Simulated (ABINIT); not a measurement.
# AlP in ABINIT: convergence with k mesh

Input of the first run (k mesh 2 × 2 × 2); the others differ in this setting and in those tied to it:

Contents of run.abi:

```
# Pseudopotentials
pp_dirpath "./"
pseudos "P.upf, Al.upf"

# Structure
acell 7.2838341955 7.2838341955 7.2838341955
rprim
     0.0000000000     0.7071067812     0.7071067812
     0.7071067812     0.0000000000     0.7071067812
     0.7071067812     0.7071067812     0.0000000000
ntypat 2
znucl 15 13
natom 2
typat 1 2
xred
     0.7675500000     0.7486220000     0.7309210000
     0.0038790000    -0.0087620000    -0.0015100000
chkprim 0
chksymtnons 0
tolsym 1.0e-6

# Plane-wave basis
ecut 22.0

# k points
kptopt 1
ngkpt 2 2 2
nshiftk 1
shiftk 0.0 0.0 0.0

# Exchange and correlation
ixc -116133

# Bands and occupations
nband 8
occopt 3
tsmear 0.00183747

# SCF cycle
nstep 100
tolvrs 1.0e-10

# Output
iomode 3
prtwf 0
prtden 0
prteig 0
prtebands 0
enunit 1
prtvol 2
```

Potentials or basis: PseudoDojo NC SR PBEsol v0.4 stringent.

Command:

```sh
$ abinit run.abi > log 2>&1
```

The cell isn't the ideal one: atoms moved at random, drawn with an rms of 0.05 Å.

Hardware: 1 thread of Arm Neoverse V1, with other jobs on the host.

Task: The values tried are 2 × 2 × 2, 4 × 4 × 4, 5 × 5 × 5, 6 × 6 × 6, 7 × 7 × 7, 8 × 8 × 8, 10 × 10 × 10, 12 × 12 × 12, loosest first. From which on does the energy stay within 1 meV/atom of the tightest run that finished?

Result: From 8 × 8 × 8 on.

```
      k mesh  energy less the tightest run, at zero smearing (meV/atom)  pressure (GPa)  largest force (eV/Å)  gap on the mesh (eV)  SCF cycles  CPU time (s)  peak memory (GiB)
   2 × 2 × 2                                                     951.01            7.26                 0.718                 1.004          10           3.1               0.07
   4 × 4 × 4                                                      51.78            1.46                 0.698                 1.222           9            11               0.07
   5 × 5 × 5                                                      15.08            1.16                 0.696                 1.498           9            20               0.07
   6 × 6 × 6                                                       4.77            1.07                 0.696                 1.249           9            34               0.08
   7 × 7 × 7                                                       1.59            1.04                 0.695                 1.385           9            53               0.09
   8 × 8 × 8                                                       0.55            1.03                 0.695                 1.253           9            76                0.1
10 × 10 × 10                                                       0.06            1.02                 0.695                 1.253           9           150               0.14
12 × 12 × 12                                                       0.00            1.02                 0.695                 1.253           9           250               0.21
```

Against the tightest run, the pressure stays within 0.1 GPa from 6 × 6 × 6 on; the largest force stays within 0.005 eV/Å from 4 × 4 × 4 on; the gap on the mesh stays within 0.01 eV from 8 × 8 × 8 on. Meshes of other sizes hit other points, so gaps and Fermi surfaces needn't settle smoothly. The tightest run that finished is the yardstick and may itself not be fully converged.
